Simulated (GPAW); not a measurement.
# SiGe (P6_3mc) in GPAW: settings compared

The runs below take SiGe through band structure, equation of state, single point, with r2SCAN, TB-mBJ.

Program: GPAW 26.7.0. These are calculated values, not measurements. Logs are shortened: lines on timing, memory, paths and dates and some standing lists are left out, and cuts for length are marked. The log counts tension as positive stress, the text compression.

## Step 1: Starting point

It takes space group P6_3mc (No. 186, hexagonal). Conventional cell: a = 3.904 Å, b = 3.904 Å, c = 6.451 Å, α = 90.00°, β = 90.00°, γ = 120.00°. Ge (site symmetry 3m) is surrounded by 4 Si at 2.40 to 2.41 Å. Around Si (site symmetry 3m) lie 4 Ge at 2.40 to 2.41 Å.

The cell comes from a database or a generator and needn't be the stable form of this composition.

## Step 2: Band structure, r2SCAN

The input, run.py:

```python
from ase import Atoms
from ase.dft.bandgap import bandgap
from ase.io import write
from ase.units import GPa
from gpaw import GPAW, PW

atoms = Atoms(['Ge', 'Ge', 'Si', 'Si'],
              cell=[[3.9044512986, 0.0, 0.0],
                    [-1.9522256493, 3.3813540124, 0.0],
                    [0.0, 0.0, 6.450783]],
              scaled_positions=[[0.3333333333, 0.6666666667, 0.000392],
                                [0.6666666667, 0.3333333333, 0.500392],
                                [0.3333333333, 0.6666666667, 0.374607],
                                [0.6666666667, 0.3333333333, 0.874607]],
              pbc=True)

calc = GPAW(mode=PW(600),
            xc='MGGA_X_R2SCAN+MGGA_C_R2SCAN',
            kpts={'size': (6, 6, 4), 'gamma': True},
            occupations={'name': 'fermi-dirac', 'width': 0.05},
            nbands=18,
            convergence={'density': 1e-05, 'energy': 1e-05},
            maxiter=150,
            txt='gpaw.txt')
atoms.calc = calc
energy = atoms.get_potential_energy()
forces = atoms.get_forces()
stress = atoms.get_stress()
calc.write('gs.gpw')
write('result.traj', atoms)
print(f'Energy: {energy:.6f} eV')
print('Forces (eV/A):')
print(forces.round(4))
print('Stress (GPa):', (stress / GPa).round(3))
print('Fermi level:', round(calc.get_fermi_level(), 4), 'eV')
print(f'Gap: {bandgap(calc)[0]:.4f} eV, direct: {bandgap(calc, direct=True)[0]:.4f} eV')

path = atoms.cell.bandpath('GMKGALHA,LM,KH', npoints=60, eps=1e-4)
bs_calc = calc.fixed_density(kpts=path, symmetry='off', nbands=33,
                             convergence={'bands': 'CBM+6.0', 'eigenstates': 1e-6}, txt='bands.txt')
bs = bs_calc.band_structure()
bs.write('bs.json')
print(f'Gap on the path: {bandgap(bs_calc)[0]:.4f} eV')
```

Potentials or basis: GPAW PAW data sets (gpaw-data 1.2.1), pw.

Command:

```bash
$ OMP_NUM_THREADS=1 python run.py
```

gpaw.txt:

```text
__  _  _
 | _ |_)|_||  |
 |__||  | ||/\| - 26.7.0

Input parameters:
  mode=PW(ecut=600.0),
  convergence={'density': 1e-05, 'energy': 1e-05},
  kpts=MonkhorstPack(size=(6, 6, 4), gamma=True),
  maxiter=150,
  nbands=18,
  occupations=Occupations(name='fermi-dirac', width=0.05),
  xc=XC(name='MGGA_X_R2SCAN+MGGA_C_R2SCAN')

Diagonalizing LCAO Hamiltonian
Converting LCAO to pw mode

            Si

            Ge
        Si

        Ge

Atoms  # Å, Bohr magnetons
|   | symbol |         x |        y |        z |    initial magnetic moments |
|---|--------|-----------|----------|----------|-----------------------------|
| 0 |     Ge | -0.000000 | 2.254236 | 0.002529 | ( 0.0000,  0.0000,  0.0000) |
| 1 |     Ge |  1.952226 | 1.127118 | 3.227920 | ( 0.0000,  0.0000,  0.0000) |
| 2 |     Si | -0.000000 | 2.254236 | 2.416508 | ( 0.0000,  0.0000,  0.0000) |
| 3 |     Si |  1.952226 | 1.127118 | 5.641900 | ( 0.0000,  0.0000,  0.0000) |

Unit cell  # Å
| periodic |         x |        y |        z |  lengths |     angles |
|----------|-----------|----------|----------|----------|------------|
|      yes |  3.904451 | 0.000000 | 0.000000 | 3.904451 |  90.000000 |
|      yes | -1.952226 | 3.381354 | 0.000000 | 3.904451 |  90.000000 |
|      yes |  0.000000 | 0.000000 | 6.450783 | 6.450783 | 120.000000 |

Number of symmetries: 6
Symmetry operations  # r_c * U_cc + t_c -> r_c
|   | kind |            matrix            |
|---|------|------------------------------|
| 0 |  σ   |  1, 1, 0,  0,-1, 0,  0, 0, 1 |
| 1 |  E   |  1, 0, 0,  0, 1, 0,  0, 0, 1 |
| 2 |  C3  |  0, 1, 0, -1,-1, 0,  0, 0, 1 |
| 3 |  σ   |  0,-1, 0, -1, 0, 0,  0, 0, 1 |
| 4 |  σ   | -1, 0, 0,  1, 1, 0,  0, 0, 1 |
| 5 |  C3  | -1,-1, 0,  1, 0, 0,  0, 0, 1 |

BZ-sampling:
  Number of BZ points: 144
  Number of IBZ points: 24

  Monkhorst-Pack size: [6, 6, 4]
  Monkhorst-Pack shift: [0.08333333333333333, 0.08333333333333333, 0.125]

K-points  # in reciprocal-cell coordinates
|     |                                coordinates |     weight |
|-----|--------------------------------------------|------------|
|   0 | (  0.00000000,   0.00000000,   0.00000000) | 0.00694444 |
|   1 | (  0.00000000,   0.00000000,   0.25000000) | 0.01388889 |
|   2 | (  0.00000000,   0.00000000,   0.50000000) | 0.00694444 |
|   3 | (  0.16666667,   0.00000000,  -0.25000000) | 0.04166667 |
|   4 | (  0.16666667,   0.00000000,   0.00000000) | 0.04166667 |
|   5 | (  0.16666667,   0.00000000,   0.25000000) | 0.04166667 |
|   6 | (  0.16666667,   0.00000000,   0.50000000) | 0.04166667 |
|   7 | (  0.33333333,  -0.16666667,   0.00000000) | 0.04166667 |
|   8 | (  0.33333333,  -0.16666667,   0.25000000) | 0.08333333 |
|   9 | (  0.33333333,  -0.16666667,   0.50000000) | 0.04166667 |
| ... |                                            |            |
|  23 | (  0.50000000,   0.50000000,   0.50000000) | 0.02083333 |

Plane wave coefficients: 2858
Cutoff: 600.0 eV

Spin-components: 1 (collinear spins)
Bands:           18
Projectors:      20
Spin-degeneracy: 2
Datatype:        complex128

Parallelization:
  kpt:    1
  domain: 1
  band:   1

Density:
  Valence electrons: 16.0
  Components: 1
  Grid points: [24 24 40]
  Charge: 0.0  # |e|

Potential:
  Grid points: [24 24 40]

species:
  Ge:
    name:    Germanium
    Z:       32.0
    valence: 4
    core:    28
    charge:  0.0  # [|e|]
    compensation charges:
      type: gauss
      rc: 0.32  # [Å]
      lmax: 2
    cutoffs:
      filter: 1.77  # [Å]
      core: 3.42  # [Å]
    projectors
    | kind |    occ | energy [eV] | rcut [Å] |
    |------|--------|-------------|----------|
    |   4s |  2.000 |     -11.726 |    1.005 |
    |   4p |  2.000 |      -3.896 |    1.005 |
    |    s |        |      15.485 |    1.005 |
    |    p |        |      23.315 |    1.005 |
    |    d |        |       0.000 |    1.005 |

    Using partial waves for Ge as LCAO basis

  Si:
    name:    Silicon
    Z:       14.0
    valence: 4
    core:    10
    charge:  0.0  # [|e|]
    compensation charges:
      type: gauss
      rc: 0.33  # [Å]
      lmax: 2
    cutoffs:
      filter: 1.86  # [Å]
      core: 2.06  # [Å]
    projectors
    | kind |    occ | energy [eV] | rcut [Å] |
    |------|--------|-------------|----------|
    |   3s |  2.000 |     -10.812 |    1.058 |
    |   3p |  2.000 |      -4.081 |    1.058 |
    |    s |        |      16.399 |    1.058 |
    |    p |        |      23.130 |    1.058 |
    |    d |        |       0.000 |    1.058 |

    Using partial waves for Si as LCAO basis

Reference energy: -129967.964205  # eV

eigensolver:
  PPCG
  Converge bands: occupied
  niter=2

density mixing:
  MSR1-Mixer
  Pratt-step length: 0.05
  Maximum mixing coefficient: 0.75
  Old densities: 10
  SVD Regularization: 0.005
  Good broyden scale: 1.0
  Trust region scale: 1.0
  Backstep threshold: 4.0
  History deletion threshold: 6.0
  Fourier metric: weight=20.0, sigma=0.015

occupation numbers:
  Fermi-Dirac:
    width: 0.0500  # eV

poisson solver:
  ecut: 4800.0  # eV

xc functional:
  name: MGGA_X_R2SCAN+MGGA_C_R2SCAN with 2 nearest neighbor stencil

convergence criteria:
- Maximum integral of absolute [dens]ity change: 1e-05 electrons / valence electron
- Maximum [total energy] change in last 3 cyles: 1e-05 eV / valence electron
- Maximum integral of absolute [eigenst]ate change: 4e-08 eV^2 / valence electron
maximum number of iterations: 150

SCF iterations
|iter     | |      energy | eigst |  dens |
|---------|-|-------------|-------|-------|
|iter:   1| |  -43.899994 | -0.23 |       |
|iter:   2| |  -42.066249 | -1.66 | -0.87 |
|iter:   3| |  -42.080265 | -1.82 | -0.87 |
|iter:   4| |  -42.106668 | -2.27 | -1.38 |
|iter:   5| |  -42.104437 | -3.86 | -2.06 |
|iter:   6| |  -42.104700 | -4.23 | -2.35 |
|iter:   7| |  -42.104726 | -5.56 | -3.12 |
|iter:   8| |  -42.104725c| -6.75 | -3.81 |
|iter:   9| |  -42.104725c| -7.94c| -4.23 |
|iter:  10| |  -42.104725c| -8.34c| -4.65 |
|iter:  11| |  -42.104725c| -9.01c| -5.24c|

Converged in 11 steps
Energy contributions relative to reference atoms: (reference = -129967.964205)

Energy contributions:
  Kinetic:          34.568456
  Coulomb:         -29.840429
  Zero:             -0.096522
  External:          0.000000
  Xc:              -46.736207
  Entropy:          -0.000048
  Spinorbit:         0.000000
  ----------------------------
  Free energy:     -42.104749
  Extrapolated:    -42.104725

dipole moment: (0.000119, 0.000205, -17.487572)  # |e|*Ang

Fermi level: 6.061
Eigenvalues  # (at kpt = [0.000, 0.000, 0.000])
| band index |      eig [eV] | occ [0-2] |
|------------|---------------|-----------|
|          0 |        -7.424 |     2.000 |
|          1 |        -5.179 |     2.000 |
|          2 |        -1.993 |     2.000 |
|          3 |         4.091 |     2.000 |
|          4 |         4.091 |     2.000 |
|          5 |         5.434 |     2.000 |
|          6 |         5.754 |     1.996 |
|          7 |         5.754 |     1.996 |
|          8 |         6.537 |     0.000 |
|          9 |         7.700 |     0.000 |
|         10 |         7.992 |     0.000 |
|         11 |         7.992 |     0.000 |
|         12 |         8.699 |     0.000 |
|         13 |        10.341 |     0.000 |
|         14 |        10.342 |     0.000 |
|         15 |        12.699 |     0.000 |
|        ... |               |           |
|         17 |        13.015 |     0.000 |

Gap: 0.655 eV
Transition (v -> c):
  (s=0, k=0, n=7, [0.00, 0.00, 0.00]) -> (s=0, k=21, n=8, [0.50, 0.50, 0.00])
Direct/indirect transitions are different
Direct gap: 0.783 eV
Transition at: (s=0, k=0, n=7, [0.00, 0.00, 0.00])

Forces  # eV/Ang
|        x |        y |        z |
|----------|----------|----------|
| -0.00000 |  0.00000 |  0.01492 |  # Ge   0
|  0.00000 |  0.00000 |  0.01490 |  # Ge   1
| -0.00000 | -0.00000 | -0.01510 |  # Si   2
|  0.00000 |  0.00000 | -0.01506 |  # Si   3

Stress tensor  # eV/Ang^3
|         x |         y |         z |
|-----------|-----------|-----------|
| -0.004110 |  0.000000 | -0.000000 |
| -0.000000 | -0.004110 |  0.000000 |
| -0.000000 |  0.000000 | -0.002929 |

# Writing to gs.gpw (mode='')
```

Run time: 2.9 min. Hardware: 1 thread of Arm Neoverse V2, shared host; peak memory 0.41 GiB.

Results:

- Free energy: -42.1047 eV
- Pressure: 0.6 GPa
- Largest force: 0.015 eV/Å
- Band gap on the k mesh: 0.66 eV, indirect (least direct gap 0.78 eV)
- Band gap along the path: 0.66 eV, indirect (least direct gap 0.78 eV)

Forces on the atoms (eV/Å):
```
Ge   0.000  0.000  0.015
Ge   0.000  0.000  0.015
Si   0.000  0.000 -0.015
Si   0.000  0.000 -0.015
```

Levels at the corners of the path, in eV from the valence-band top:
```csv
point,band 4,band 5,band 6,band 7,band 8,band 9,band 10,band 11,band 12,band 13
Γ,-1.66,-1.66,-0.32,0.00,0.00,0.78,1.95,2.24,2.24,2.95
M,-6.64,-4.91,-3.32,-3.09,-1.61,0.66,2.34,3.55,3.61,4.55
K,-7.36,-5.40,-3.76,-3.76,-3.51,1.27,5.24,5.24,5.98,5.98
Γ,-1.66,-1.66,-0.32,0.00,0.00,0.78,1.95,2.24,2.24,2.95
A,-4.69,-1.01,-1.01,-1.01,-1.01,1.59,1.59,3.34,3.34,3.34
L,-7.88,-2.70,-2.70,-2.64,-2.64,0.93,0.93,2.11,2.11,6.21
H,-8.08,-4.67,-4.67,-2.21,-2.21,1.68,1.68,4.11,4.11,6.23
A,-4.69,-1.01,-1.01,-1.01,-1.01,1.59,1.59,3.34,3.34,3.34
L,-7.88,-2.70,-2.70,-2.64,-2.64,0.93,0.93,2.11,2.11,6.21
M,-6.64,-4.91,-3.32,-3.09,-1.61,0.66,2.34,3.55,3.61,4.55
K,-7.36,-5.40,-3.76,-3.76,-3.51,1.27,5.24,5.24,5.98,5.98
H,-8.08,-4.67,-4.67,-2.21,-2.21,1.68,1.68,4.11,4.11,6.23
```

Caveat: the PAW data sets were made with another functional, which shifts forces and pressure a little. r2SCAN opens gaps a little over a GGA but as a rule still falls short of measured ones.

(Part 1 of 2 ends here.)
